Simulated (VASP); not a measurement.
# Si in VASP: one cell, several levels of theory

Aim: gap, levels, forces and stress of Si built on the diamond prototype, under +0.5 % equal strain in all directions at fixed geometry. Runs: PBE, r2SCAN. The results are then set beside those of the unnamed code for the same cell.

The runs shown are made with VASP 6.6.1. PAW datasets, plane waves. Calculated at 0 K for a non-magnetic cell.

**What is known from experiment.**

Silicon, diamond-cubic phase (Si-I, Fd-3m): measured properties

Q: What are the lattice dimensions?
A: X-ray diffraction at room temperature on 99.999% pure silicon compressed in helium gives a zero-pressure volume of 20.021 ± 0.001 Å³ per atom from a Vinet fit [2]. A Birch–Murnaghan fit to the same data gives about 0.01 Å³ less [2], so the choice of equation outweighs the quoted error. EXAFS on a reference crystal gives a Si–Si distance of 2.355 ± 0.003 Å [8]. A static calculation omits zero-point expansion, which enlarges the volume by roughly 0.5%; thermal expansion up to room temperature adds much less.

Q: How stiff is the crystal?
A: Phonon imaging of an undoped [100] platelet at ambient conditions gives C₁₁ = 165.7, C₁₂ = 63.9 and C₄₄ = 79.5 GPa, from a fit that leaves out the undetected fast transverse mode [6]. At 7.75 GPa the constants are 196.9, 104 and 80 GPa [6]. The ambient set implies a bulk modulus near 98 GPa, the usual value. The Vinet fit gives 101.5 ± 0.3 GPa with a pressure derivative of 3.43 ± 0.05 [2]; this derivative is unusually low (about 4.2 is usual), and since the two parameters are correlated, they are best used together. For the third-order combination C₁₁₁ + 2C₁₁₂, phonon imaging gives −1860 GPa, beside −1854 and −1729 GPa quoted from earlier experiments [6].

Q: What is the band gap?
A: The indirect optical gap is 1.1230 ± 0.0023 eV at 293 K, measured by transmittance on a non-irradiated, high-resistivity phosphorus-doped crystal [1]. It is the intercept of a straight line fitted to the square root of the absorption coefficient between 1.2 and 1.3 eV [1], so it still contains phonon and exciton energies. Electron–phonon coupling places the gap below that of a static lattice: zero-point motion lowers it by roughly 0.06 eV, and warming to room temperature by roughly another 0.05 eV.

Q: What other spectroscopic values are there?
A: Second-derivative ellipsometry at room temperature places the E₁ and E₂ critical points at 3.4 and 4.3 eV; the silicon wafer lay under a suboxide layer, and the source assigns both features to the wafer [4]. The refractive index, derived from reflectance, is 3.476 ± 0.014 at 1543 nm and 3.441 ± 0.025 at 2140 nm [3]. At 2504 and 3011 nm it is 3.31 and 3.30, each ± 0.16 [3]; this apparent drop lies within the error and should not be read as dispersion. The Raman line of a silicon substrate beneath ReS₂ lies at 520.7 cm⁻¹ at room temperature [5]. In photoemission from clean p-type Si(100), the Si 2p level lies 98.90 ± 0.05 eV below the valence-band edge, which was found by linear extrapolation [7].

Q: Up to what pressure does this phase persist?
A: On compression in helium at room temperature, diffraction peaks of the β-tin and Imma phases appear at 13.1 GPa, alongside those of the diamond phase [2]. This is an onset on loading, and the equilibrium transition pressure may be lower.

Sources

[1] "Influence of radiation damage on the absorption of near-infrared light in silicon" (2019, arXiv:1905.03874)
[2] "Quasi-hydrostatic equation of state of silicon up to 1 megabar at ambient temperature" (2019, doi:10.1038/s41598-019-51931-1)
[3] "Tunable Optical Coherence Tomography in the Infrared Range Using Visible Photons" (2017, arXiv:1710.02343)
[4] "Investigation of physical and electrical properties of a suboxide layer at Si/Si-hexafluoride interface" (2024, doi:10.1038/s41598-024-63377-1)
[5] "Raman vibrational spectra of bulk to monolayer ReS2 with lower symmetry" (2015, arXiv:1502.02835)
[6] "Equation of State, Stability, Anisotropy and Nonlinear Elasticity of Diamond-Cubic (ZB) Silicon by Phonon Imaging at High Pressure" (2010, arXiv:1007.2730)
[7] "Effects of Annealing Ambient on the Characteristics of LaAlO3 Films Grown by Atomic Layer Deposition" (2017, doi:10.1186/s11671-017-1889-z)
[8] "High resolution scanning tunnelling microscopy and extended x-ray-absorption fine structure study of the (533) silicide structure on Cu(001)" (2013, arXiv:1308.2076)

The runs below aren't set against these values.

## Step 1: The structure to begin with

The cell comes from an earlier relaxation with r2SCAN in another program.

Space group Fd-3m (No. 227), cubic; a = 5.471 Å in the conventional setting, 20.47 Å³ an atom. Near Si stand 4 Si at 2.37 Å.

Structure file:

Space group Fd-3m:1 (No. 227). a = 5.471 Å, b = 5.471 Å, c = 5.471 Å, α = 90.00°, β = 90.00°, γ = 90.00°
| atom | site | symmetry | x | y | z |
| --- | --- | --- | --- | --- | --- |
| Si | 8b | -43m | 0.0000 | 0.0000 | 0.5000 |

## Step 2: PBE

Contents of INCAR:

```
ENCUT = 520.000000
SIGMA = 0.020000
EDIFF = 1.00e-07
GGA = PE
PREC = Accurate
IBRION = -1
ISIF = 2
ISMEAR = -1
NBANDS = 11
NELM = 120
NSW = 0
LASPH = .TRUE.
LCHARG = .FALSE.
LWAVE = .FALSE.
LREAL = .FALSE.
```

Contents of KPOINTS:

```
KPOINTS created by Atomic Simulation Environment
0
Gamma
8 8 8
0 0 0
```

Contents of KPOINTS_OPT:

```
special points
7
Reciprocal
0.0000000000 0.0000000000 0.0000000000 1
0.5000000000 0.0000000000 0.5000000000 1
0.6250000000 0.2500000000 0.6250000000 1
0.3750000000 0.3750000000 0.7500000000 1
0.5000000000 0.5000000000 0.5000000000 1
0.5000000000 0.2500000000 0.7500000000 1
0.0000000000 0.4192710000 0.4192710000 1
```

Contents of POSCAR:

```
Si
 1.0000000000000000
     0.0000000000000000    2.7357294901999998    2.7357294901999998
     2.7357294901999998    0.0000000000000000    2.7357294901999998
     2.7357294901999998    2.7357294901999998    0.0000000000000000
 Si
   2
Cartesian
  0.0000000000000000  0.0000000000000000  0.0000000000000000
  1.3678647451000001  1.3678647451000001  1.3678647451000001
```

The run uses the recommended PBE PAW datasets (8 valence electrons a neutral cell).

Launch:

```bash
$ mpirun -np 1 vasp_std
```

Printed to the terminal (iteration lines stand in OSZICAR):

```text
POSCAR found type information on POSCAR Si
 POSCAR found :  1 types and       2 ions
 LDA part: xc-table for (Slater+PW92), standard interpolation
 POSCAR, INCAR and KPOINTS ok, starting setup
 FFT: planning ... GRIDC
 FFT: planning ... GRID_SOFT
 FFT: planning ... GRID
 WAVECAR not read
 entering main loop
 Start KPOINTS_OPT (optional k-point list driver)
k-point batch [1-7\7]
```

OSZICAR:

```text
N       E                     dE             d eps       ncg     rms          rms(c)
DAV:   1     0.577296962601E+01    0.57730E+01   -0.31221E+03   638   0.557E+02
DAV:   2    -0.104746117326E+02   -0.16248E+02   -0.15484E+02   829   0.827E+01
DAV:   3    -0.110100791189E+02   -0.53547E+00   -0.53422E+00   800   0.127E+01
DAV:   4    -0.110140298968E+02   -0.39508E-02   -0.39504E-02   752   0.139E+00
DAV:   5    -0.110140666384E+02   -0.36742E-04   -0.36741E-04   823   0.125E-01    0.474E+00
DAV:   6    -0.108982827130E+02    0.11578E+00   -0.64902E-02   733   0.105E+00    0.289E+00
DAV:   7    -0.108445320405E+02    0.53751E-01   -0.12728E-01   716   0.158E+00    0.166E-01
DAV:   8    -0.108458201863E+02   -0.12881E-02   -0.57046E-03   728   0.405E-01    0.792E-02
DAV:   9    -0.108460363302E+02   -0.21614E-03   -0.21068E-04   794   0.876E-02    0.579E-02
DAV:  10    -0.108460602638E+02   -0.23934E-04   -0.20288E-05   742   0.261E-02    0.495E-03
DAV:  11    -0.108460610100E+02   -0.74622E-06   -0.21134E-06   772   0.751E-03    0.311E-03
DAV:  12    -0.108460611475E+02   -0.13742E-06   -0.44449E-07   718   0.417E-03    0.197E-03
DAV:  13    -0.108460611956E+02   -0.48147E-07   -0.41414E-09   454   0.445E-04
   1 F= -.10846061E+02 E0= -.10846061E+02  d E =-.950853E-09
       N       E                     dE             ncg
DAV:   1     0.487312116043E+03   -0.15416E+04      154
DAV:   2     0.371194149619E+03   -0.11612E+03      207
DAV:   3     0.366459768073E+03   -0.47344E+01      225
DAV:   4     0.366419448474E+03   -0.40320E-01      187
DAV:   5     0.366419118271E+03   -0.33020E-03      203
DAV:   6     0.366419116339E+03   -0.19327E-05      208
DAV:   7     0.366419116310E+03   -0.29003E-07      200
```

The lines after F= are the extra pass for the points of KPOINTS_OPT, at fixed density; their E is not a total energy.

From OUTCAR:

```text
k-points           NKPTS =     29   k-points in BZ     NKDIM =     29   number of bands    NBANDS=     11

   NELECT =       8.0000    total number of electrons

   dimension x,y,z NGX =    30 NGY =   30 NGZ =   30
   dimension x,y,z NGXF=    60 NGYF=   60 NGZF=   60

  energy-cutoff  :      520.00
  volume of cell :       40.95
      direct lattice vectors                 reciprocal lattice vectors
     0.000000000  2.735729490  2.735729490    -0.182766608  0.182766608  0.182766608
     2.735729490  0.000000000  2.735729490     0.182766608 -0.182766608  0.182766608
     2.735729490  2.735729490  0.000000000     0.182766608  0.182766608 -0.182766608

 k-points in reciprocal lattice and weights: KPOINTS created by Atomic Simulation Env
   0.00000000  0.00000000  0.00000000       0.002
   0.12500000  0.00000000  0.00000000       0.016
   0.25000000  0.00000000  0.00000000       0.016
   0.37500000  0.00000000  0.00000000       0.016
   0.50000000  0.00000000  0.00000000       0.008
   0.12500000  0.12500000  0.00000000       0.012
   0.25000000  0.12500000  0.00000000       0.047
   0.37500000  0.12500000  0.00000000       0.047
[... 21 more k-points ...]

 E-fermi :   5.9222

 k-point     1 :       0.0000    0.0000    0.0000
  band No.  band energies     occupation
      1      -6.2021      2.00000
      2       5.6027      2.00000
      3       5.6027      2.00000
      4       5.6027      2.00000
      5       8.1584      0.00000
      6       8.1584      0.00000
      7       8.1584      0.00000
      8       8.7197      0.00000
      9      13.3103      0.00000
     10      13.3103      0.00000
     11      13.4746      0.00000

 k-point     2 :       0.1250    0.0000    0.0000
  band No.  band energies     occupation
      1      -6.0019      2.00000
      2       4.0122      2.00000
      3       5.3207      2.00000
      4       5.3207      2.00000
      5       8.0409      0.00000
      6       8.5733      0.00000
      7       8.5733      0.00000
      8      10.1227      0.00000
      9      12.8380      0.00000
     10      12.8380      0.00000
     11      14.2495      0.00000

 k-point     3 :       0.2500    0.0000    0.0000
  band No.  band energies     occupation
      1      -5.4183      2.00000
      2       1.7189      2.00000
      3       4.8585      2.00000
      4       4.8585      2.00000
      5       7.5567      0.00000
      6       9.0911      0.00000
      7       9.0911      0.00000
      8      12.3418      0.00000
      9      12.7887      0.00000
     10      12.7887      0.00000
     11      14.5277      0.00000

 k-point     4 :       0.3750    0.0000    0.0000
  band No.  band energies     occupation
      1      -4.5451      2.00000
      2      -0.2630      2.00000
      3       4.5361      2.00000
      4       4.5361      2.00000
      5       7.1921      0.00000
      6       9.0553      0.00000
      7       9.0553      0.00000
      8      13.4367      0.00000
      9      14.1384      0.00000
     10      14.1384      0.00000
     11      15.1025      0.00000

 k-point     5 :       0.5000    0.0000    0.0000
  band No.  band energies     occupation
      1      -3.9271      2.00000
      2      -1.2593      2.00000
      3       4.4255      2.00000
      4       4.4255      2.00000
      5       7.0639      0.00000
      6       8.9521      0.00000
      7       8.9521      0.00000
      8      13.3026      0.00000
      9      16.0935      0.00000
     10      16.0935      0.00000
     11      16.7726      0.00000

 k-point     6 :       0.1250    0.1250    0.0000
  band No.  band energies     occupation
      1      -5.9344      2.00000
      2       4.2491      2.00000
      3       4.8174      2.00000
      4       4.8174      2.00000
      5       7.6179      0.00000
      6       9.2717      0.00000
      7       9.2717      0.00000
      8       9.8098      0.00000
      9      12.0849      0.00000
     10      13.6083      0.00000
     11      14.5436      0.00000

 k-point     7 :       0.2500    0.1250    0.0000
  band No.  band energies     occupation
      1      -5.4749      2.00000
      2       2.3980      2.00000
      3       4.3157      2.00000
      4       4.3785      2.00000
      5       7.7471      0.00000
      6       9.2214      0.00000
      7      10.0268      0.00000
      8      10.3399      0.00000
      9      12.9532      0.00000
     10      13.7691      0.00000
     11      15.5313      0.00000

[... the tables of k-points 8 to 29 left out ...]

  Total       -0.0344970     -0.0344970     -0.0344970     -0.0000000      0.0000000      0.0000000
  in kB       -1.3497159     -1.3497159     -1.3497159     -0.0000000      0.0000000      0.0000000
  external PRESSURE =      -1.3497159 kB  Pullay stress =       0.0000000 kB

 POSITION                                       TOTAL-FORCE (eV/Angst)
 -----------------------------------------------------------------------------------
      0.00000      0.00000      0.00000        -0.000000     -0.000000     -0.000000
      1.36786      1.36786      1.36786         0.000000      0.000000      0.000000
 -----------------------------------------------------------------------------------
    total drift:                               -0.000000     -0.000000     -0.000000

  FREE ENERGIE OF THE ION-ELECTRON SYSTEM (eV)
  ---------------------------------------------------
  free  energy   TOTEN  =       -10.8460611956 eV

  energy  without entropy=      -10.8460611947  energy(sigma->0) =      -10.84606120
```

Hardware: 1 MPI rank of Intel Xeon Platinum 8488C, shared host.

The levels at the points of KPOINTS_OPT are read from vasprun.xml.

Levels at the named points, in eV from the top of band v (v: the last filled band by count, c: the next):

```csv
point,v−1,v,c,c+1
Γ,0.00,0.00,2.56,2.56
X,-2.79,-2.79,0.75,0.75
U,-4.19,-2.37,1.24,4.11
K,-4.19,-2.37,1.24,4.11
L,-1.18,-1.18,1.46,3.35
W,-3.76,-3.76,4.27,4.27
```

The PBE gap is 0.61 eV and indirect (Γ to (0.00, 0.42, 0.42)), with 2.56 eV as the least direct one. The pressure is -0.13 GPa; the forces vanish within 0.01 eV/Å.

(Part 1 of 2 ends here.)

Wall times with 2 atoms in the input: PBE single point, 18 s; r2SCAN single point, 51 s. They ran on one MPI rank of Intel Xeon Platinum 8488C. This isn't a like-for-like benchmark. The machines were shared with other jobs, which can slow a run.
